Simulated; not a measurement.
**MnSe: the effect of functional**

The system is MnSe.

```
Se Mn
1.0
     0.00000    2.94829    2.94829
     2.94829    0.00000    2.94829
     2.94829    2.94829    0.00000
Se Mn
1 1
Direct
  0.75000 0.75000 0.75000
  0.00000 0.00000 0.00000
```

The cell isn't the ideal one: volume scaled by 1.04.

Alike in all runs:

| Property | Result |
| --- | --- |
| Program | unnamed code |
| Task | single point |
| Potentials or basis | built-in PAW |
| k mesh | 8 × 8 × 8 |
| Occupations | fermi-dirac, width 0.05 eV |
| Spin | collinear spin, ferromagnetic start |
| Starting moments | [0.0, 4.0] μB |

| functional | cutoff | gap on the mesh (eV) | pressure (GPa) | moment (μB) |
| --- | --- | --- | --- | --- |
| LDA | 420 eV (not typed: the program's choice for these potentials) | ? | ? | ? |
| PBEsol | 420 eV (not typed: the program's choice for these potentials) | none | -1.9 | 4.94 |
| r2SCAN | 500 eV (not typed: the program's choice for these potentials) | 0.75 | 0.8 | 5.00 |

Question: What does the run with functional LDA give?

Answer: gap on the mesh none; pressure -4.5 GPa; moment 4.87 μB.

Caveats: a cell with one magnetic atom can't hold antiferromagnetic order, which such compounds often take; the PAW data sets come from PBE, with cores solved anew for the run's functional, which leaves a small shift of forces and pressure; semilocal functionals often make such compounds metallic where correlation or magnetic order opens a gap, which also shifts bond lengths (some runs); the magnetic or orbital state may not be the lowest (some runs).

A k mesh can miss the band edges.

A gap of «none» marks a metal or a gap under the smearing width.

Wall times with 2 atoms in the input: PBEsol single point, 5.5 s on 2 threads of Arm Neoverse V2; LDA single point, 6.7 s on 2 threads of Arm Neoverse V1; r2SCAN single point, 19 s on one thread of Intel Xeon at 2.3 GHz. Launch command of the longest: `dft run input.yaml --threads 1 --pin off --max-ram 3584MiB --backend cpu --events-out ev --progress --plain --runs-dir out`. Each time covers all that its run computed. The hosts were shared, so the times are rough. The program was a development build.
